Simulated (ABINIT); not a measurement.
Wanted: the native input for an ABINIT 10.8.3 (patched build) run.

```
Task                        : relaxation of cell and atoms
Functional                  : PBEsol
Potentials or basis         : JTH PAW PBE v2.0
Cutoff                      : 517 eV
k mesh                      : 7 × 7 × 4
Occupations                 : fermi-dirac, width 0.05 eV
Spin                        : no spin polarisation
Cell freedom (optcell)      : 2
Cutoff smearing ecutsm (Ha) : 0.5
Optimiser (ionmov)          : 2
Force stop (Ha/bohr)        : 0.0002
Fine-grid cutoff            : 1034.03 eV
```

The system is MgSe.

```xyz
4
Lattice="4.2215 0.0000 0.0000 -2.1107 3.6559 0.0000 0.0000 0.0000 6.8167" Properties=species:S:1:pos:R:3 pbc="T T T"
Se    0.0000    2.4373    2.5678
Se    2.1107    1.2186    5.9761
Mg    0.0000    2.4373    6.8052
Mg    2.1107    1.2186    3.3969
```

The cell comes from a database or a generator and needn't be the stable form of this composition.

One way to write it, as run:

run.abi

```
# Pseudopotentials
pp_dirpath "./"
pseudos "Se.GGA_PBE-JTH.xml, Mg.GGA_PBE-JTH.xml"

# Structure
acell 3*1.0
rprim
     7.9774168772     0.0000000000     0.0000000000
    -3.9887084387     6.9086456723     0.0000000000
     0.0000000000     0.0000000000    12.8817297676
ntypat 2
znucl 34 12
natom 4
typat 1 1 2 2
xred
     0.3333333333     0.6666666667     0.3766877600
     0.6666666667     0.3333333333     0.8766877600
     0.3333333333     0.6666666667     0.9983122400
     0.6666666667     0.3333333333     0.4983122400
chkprim 0
chksymtnons 0
tolsym 1.0e-6

# Plane-wave basis
ecut 19.0
pawecutdg 38.0
pawxcdev 0

# k points
kptopt 1
ngkpt 7 7 4
nshiftk 1
shiftk 0.0 0.0 0.0

# Exchange and correlation
ixc -116133

# Bands and occupations
nband 20
occopt 3
tsmear 0.00183747

# SCF cycle
nstep 100
tolvrs 1.0e-9

# Output
iomode 3
prtwf 0
prtden 0
prteig 0
prtebands 0
enunit 1

# Relaxation
ionmov 2
ntime 60
tolmxf 0.0002
optcell 2
dilatmx 1.08
ecutsm 0.5
```

Potentials or basis: JTH PAW PBE v2.0.

Command:

```bash
$ abinit run.abi > log 2>&1
```

Results of the run:

The relaxed volume is 26.18 Å³/atom. The relaxed cell is a = 4.216 Å, b = 4.216 Å, c = 6.804 Å, α = 90.00°, β = 90.00°, γ = 120.00° and the space group after relaxing (to 0.05 Å) is P6_3mc (No. 186). The energy gained by relaxing is 0.1 meV/atom, the ionic steps are 3 and the pressure after relaxing is 0.0 GPa. The largest force after relaxing is 0.006 eV/Å. The band gap on the k mesh is 2.54 eV, direct. The valence electrons inside the program's atomic spheres are Se 4.05; Mg 8.21.

Caveat: the PAW data sets were made with another functional, which shifts forces and pressure a little.

Run time: 2.3 min on 1 thread of Arm Neoverse V2, with other jobs on the host, peak memory 0.17 GiB.
